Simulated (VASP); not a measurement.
# MnO (Manganosite) (Fm-3m) in VASP: density of states with PBE

Aim: the density of states of MnO (Manganosite) with PBE.

Program: VASP 6.6.1. These are calculated values, not measurements. Logs are shortened: lines on timing, memory, paths and dates and some standing lists are left out, and cuts for length are marked.

### 1 The structure

The structure is cubic, space group Fm-3m (No. 225). Conventional cell: a = 4.102 Å, b = 4.102 Å, c = 4.102 Å, α = 90.00°, β = 90.00°, γ = 90.00°. Mn (site symmetry m-3m) has 6 O at 2.05 Å as nearest neighbours. O (site symmetry m-3m) is surrounded by 6 Mn at 2.05 Å.

### 2 Density of states, PBE

The input, POSCAR:

```
MnO
1.0
    0.0000000000      2.0511003835      2.0511003835
    2.0511003835      0.0000000000      2.0511003835
    2.0511003835      2.0511003835      0.0000000000
Mn O
1 1
Direct
    0.0000000000      0.0000000000      0.0000000000
    0.5000000000      0.5000000000      0.5000000000
```

The input, INCAR.step1:

```
ALGO = Normal
EDIFF = 1E-6
ENCUT = 520
GGA = PE
ISIF = 2
ISMEAR = 0
LASPH = T
LCHARG = T
LMAXMIX = 4
LREAL = F
LWAVE = F
NBANDS = 16
NELM = 60
PREC = Accurate
SIGMA = 0.05
```

The input, KPOINTS.step1:

```
k-points
0
Gamma
  14 14 14
```

The input, INCAR.step2:

```
ALGO = Normal
EDIFF = 1E-6
ENCUT = 520
GGA = PE
ICHARG = 11
ISIF = 2
ISMEAR = -5
LASPH = T
LCHARG = F
LMAXMIX = 4
LORBIT = 11
LREAL = F
LWAVE = F
NEDOS = 2001
NELM = 60
PREC = Accurate
SIGMA = 0.05
```

The input, KPOINTS.step2:

```
k-points
0
Gamma
  21 21 21
```

Potentials or basis: VASP PAW PBE potentials, release 64 (Mn_pv, O).

Launch:

```console
$ cat potpaw_PBE.64/Mn_pv/POTCAR potpaw_PBE.64/O/POTCAR > POTCAR
$ cp INCAR.step1 INCAR
$ cp KPOINTS.step1 KPOINTS
$ mpirun -np 1 vasp_std > vasp.out
$ cp INCAR.step2 INCAR
$ cp KPOINTS.step2 KPOINTS
$ mpirun -np 1 vasp_std > vasp.out
```

OUTCAR:

```text
EDIFF = 1E-6
   ENCUT = 520
   GGA = PE
   ICHARG = 11
   ISIF = 2
   ISMEAR = -5
   LASPH = T
   LORBIT = 11
   LREAL = F
   NELM = 60
   PREC = Accurate

 ion  position               nearest neighbor table
   1  0.000  0.000  0.000-   2 2.05   2 2.05   2 2.05   2 2.05   2 2.05   2 2.05
   2  0.500  0.500  0.500-   1 2.05   1 2.05   1 2.05   1 2.05   1 2.05   1 2.05

  LATTYP: Found a face centered cubic cell.
 ALAT       =     4.1022007670

  Lattice vectors:

 A1 = (   0.0000000000,   2.0511003835,   2.0511003835)
 A2 = (   2.0511003835,   0.0000000000,   2.0511003835)
 A3 = (   2.0511003835,   2.0511003835,   0.0000000000)

Analysis of symmetry for initial positions (statically):
=====================================================================
 Subroutine PRICEL returns:
 Original cell was already a primitive cell.

 Routine SETGRP: Setting up the symmetry group for a
 face centered cubic supercell.

 Subroutine GETGRP returns: Found 48 space group operations
 (whereof 48 operations were pure point group operations)
 out of a pool of 48 trial point group operations.

The static configuration has the point symmetry O_h .

Analysis of symmetry for dynamics (positions and initial velocities):
=====================================================================
 Subroutine PRICEL returns:
 Original cell was already a primitive cell.

 Routine SETGRP: Setting up the symmetry group for a
 face centered cubic supercell.

 Subroutine GETGRP returns: Found 48 space group operations
 (whereof 48 operations were pure point group operations)
 out of a pool of 48 trial point group operations.

The dynamic configuration has the point symmetry O_h .

 Subroutine INISYM returns: Found 48 space group operations
 (whereof 48 operations are pure point group operations),
 and found     1 'primitive' translations

----------------------------------------------------------------------------------------

                                     Primitive cell

  volume of cell :      17.2580

  direct lattice vectors                    reciprocal lattice vectors
     0.000000000  2.051100384  2.051100384    -0.243771589  0.243771589  0.243771589
     2.051100384  0.000000000  2.051100384     0.243771589 -0.243771589  0.243771589
     2.051100384  2.051100384  0.000000000     0.243771589  0.243771589 -0.243771589

  length of vectors
     2.900693980  2.900693980  2.900693980     0.422224778  0.422224778  0.422224778

  position of ions in fractional coordinates (direct lattice)
     0.000000000  0.000000000  0.000000000
     0.500000000  0.500000000  0.500000000

[... 98 lines left out ...]
     AMIX_MAG =   1.60;   BMIX_MAG =  1.00
  volume/ion in A,a.u.               =       8.63        58.23
  Fermi-wavevector in a.u.,A,eV,Ry     =   1.690425  3.194439 38.879125  2.857535
  Thomas-Fermi vector in A             =   2.772374
   LORBIT       =     11    0 simple, 1 ext, 2 COOP (PROOUT), +10 PAW based schemes
   GGA     = PE    functional components
   LHFCALC =     F    Hartree Fock is set to
   AEXX    =    0.0000 exact exchange contribution
   IVDW    =     0    specifies the selected vdW correction
   LEPSILON=     F    determine dielectric tensor
   LRPA    =     F    only Hartree local field effects (RPA)
 non-spin polarized calculation
 Fermi weights with tetrahedron method with Bloechl corrections
  energy-cutoff  :      520.00
  volume of cell :       17.26
 maximum number of plane-waves:       483
 NGX is ok and might be reduce to    24

 number of electron      19.0000003 magnetization

 Free energy of the ion-electron system (eV)
  ---------------------------------------------------
  ext. energy  EPLUGINS =         0.00000000
  ---------------------------------------------------
  free energy    TOTEN  =       -14.84450574 eV

  energy without entropy =      -14.84450574  energy(sigma->0) =      -14.84450574

 E-fermi :  10.3310     XC(G=0): -13.4267

 val. band max:       10.3338882768   @ k =   0.4762   0.2857   0.0476
 cond. band min:      10.3038599942   @ k =   0.3333   0.2381   0.0952
 fundamental gap:     -0.0300282826
 Fermi energy:        10.3310053142

 k-point     1 :       0.0000    0.0000    0.0000
  band No.  band energies     occupation
      1     -37.9411      2.00000
      2     -37.9411      2.00000
      3     -37.9411      2.00000
      4     -11.9467      2.00000
      5       5.5452      2.00000
      6       5.5452      2.00000
      7       5.5452      2.00000
      8       8.5917      2.00000
      9       8.5917      2.00000
     10       8.5917      2.00000
     11       9.3924      2.00000
     12       9.3924      2.00000
     13      12.0024      0.00000
[... 354 lines left out ...]
  band No.  band energies     occupation
      1     -38.1138      2.00000
      2     -37.9646      2.00000
      3     -37.9592      2.00000
      4     -10.5940      2.00000
      5       0.9373      2.00000
      6       3.3012      2.00000
      7       3.3588      2.00000
      8       9.8745      2.00000
      9       9.9037      2.00000
     10      10.1694      2.00000
     11      12.2330      0.00000
     12      12.6143      0.00000
     13      15.5221      0.00000

 [... further k-points ...]

------------------------ aborting loop because EDIFF is reached ----------------------------------------

  FORCE on cell =-STRESS in cart. coord.  units (eV):
  Direction    XX          YY          ZZ          XY          YZ          ZX
  --------------------------------------------------------------------------------------
  -------------------------------------------------------------------------------------
  Total        0.1628783      0.1628783      0.1628783      0.0000000      0.0000000     -0.0000000
  in kB       15.1210932     15.1210932     15.1210932      0.0000000      0.0000000     -0.0000000
  external PRESSURE =      15.1210932 kB  Pullay stress =       0.0000000 kB

 VOLUME and BASIS-vectors are now :
 -----------------------------------------------------------------------------
  energy-cutoff  :      520.00
  volume of cell :       17.26
      direct lattice vectors                 reciprocal lattice vectors
     0.000000000  2.051100384  2.051100384    -0.243771589  0.243771589  0.243771589
     2.051100384  0.000000000  2.051100384     0.243771589 -0.243771589  0.243771589
     2.051100384  2.051100384  0.000000000     0.243771589  0.243771589 -0.243771589

 POSITION                                       TOTAL-FORCE (eV/Angst)
 -----------------------------------------------------------------------------------
      0.00000      0.00000      0.00000        -0.000000      0.000000     -0.000000
      2.05110      2.05110      2.05110         0.000000     -0.000000      0.000000
 -----------------------------------------------------------------------------------
    total drift:                                0.000000     -0.000000     -0.000000

  FREE ENERGIE OF THE ION-ELECTRON SYSTEM (eV)
  ---------------------------------------------------
  free  energy   TOTEN  =       -14.8445057368 eV

  energy  without entropy=      -14.8445057368  energy(sigma->0) =      -14.84450574

 total charge

# of ion       s       p       d       tot
------------------------------------------
    1        0.230   6.247   5.249  11.726
    2        1.544   3.483   0.000   5.027
--------------------------------------------------
tot          1.774   9.730   5.249  16.753
```

OUTCAR.step1:

```text
EDIFF = 1E-6
   ENCUT = 520
   GGA = PE
   ISIF = 2
   ISMEAR = 0
[... 679 lines left out ...]
 -----------------------------------------------------------------------------------
      0.00000      0.00000      0.00000         0.000000      0.000000      0.000000
      2.05110      2.05110      2.05110         0.000000      0.000000     -0.000000
 -----------------------------------------------------------------------------------
    total drift:                                0.000000     -0.000000     -0.000000

  FREE ENERGIE OF THE ION-ELECTRON SYSTEM (eV)
  ---------------------------------------------------
  free  energy   TOTEN  =       -14.8475953131 eV

  energy  without entropy=      -14.8403864927  energy(sigma->0) =      -14.84399090
```

It took 45 s on 1 thread of Intel Xeon Platinum 8559C (Emerald Rapids), shared host; peak memory 0.18 GiB.

What came out:

```
Valence electrons inside the program's atomic spheres : Mn 11.73; O 5.03
```

States per cell in windows of 1 eV (zero at the Fermi level; states under -8 eV left out):
| from (eV) | total | Mn1_d | O2_p | Mn1_p | Mn1_s | O2_s | O2_d |
| --- | --- | --- | --- | --- | --- | --- | --- |
| -8.0 | 1.70 | 0.31 | 0.90 | 0.07 | 0.02 | 0.00 | 0.00 |
| -7.0 | 2.15 | 0.37 | 1.24 | 0.07 | 0.01 | 0.00 | 0.00 |
| -6.0 | 0.42 | 0.05 | 0.27 | 0.01 | 0.00 | 0.00 | 0.00 |
| -5.0 | 0.01 | 0.00 | 0.01 | 0.00 | 0.00 | 0.00 | 0.00 |
| -4.0 | 0.06 | 0.04 | 0.00 | 0.00 | 0.00 | 0.00 | 0.00 |
| -3.0 | 0.40 | 0.31 | 0.03 | 0.00 | 0.00 | 0.00 | 0.00 |
| -2.0 | 1.17 | 0.96 | 0.07 | 0.00 | 0.00 | 0.00 | 0.00 |
| -1.0 | 3.29 | 2.93 | 0.16 | 0.00 | 0.01 | 0.01 | 0.00 |
| 0.0 | 3.13 | 2.75 | 0.18 | 0.01 | 0.02 | 0.05 | 0.00 |
| 1.0 | 1.54 | 1.18 | 0.22 | 0.02 | 0.01 | 0.03 | 0.00 |
| 2.0 | 0.57 | 0.39 | 0.12 | 0.00 | 0.01 | 0.01 | 0.00 |
| 3.0 | 0.07 | 0.00 | 0.01 | 0.00 | 0.02 | 0.01 | 0.00 |
| 4.0 | 0.14 | 0.01 | 0.03 | 0.01 | 0.02 | 0.02 | 0.00 |
| 5.0 | 0.34 | 0.02 | 0.06 | 0.06 | 0.03 | 0.03 | 0.00 |
| 6.0 | 0.38 | 0.02 | 0.08 | 0.07 | 0.03 | 0.03 | 0.00 |
| 7.0 | 0.40 | 0.03 | 0.08 | 0.07 | 0.05 | 0.02 | 0.00 |

Caveat: an odd number of electrons without spin polarisation forces a metal; a magnetic or distorted state may lie lower; the run has no spin polarisation; semilocal functionals often make such compounds metallic where correlation or magnetic order opens a gap, which also shifts bond lengths; tetrahedron occupations give inexact forces and stress in metals.
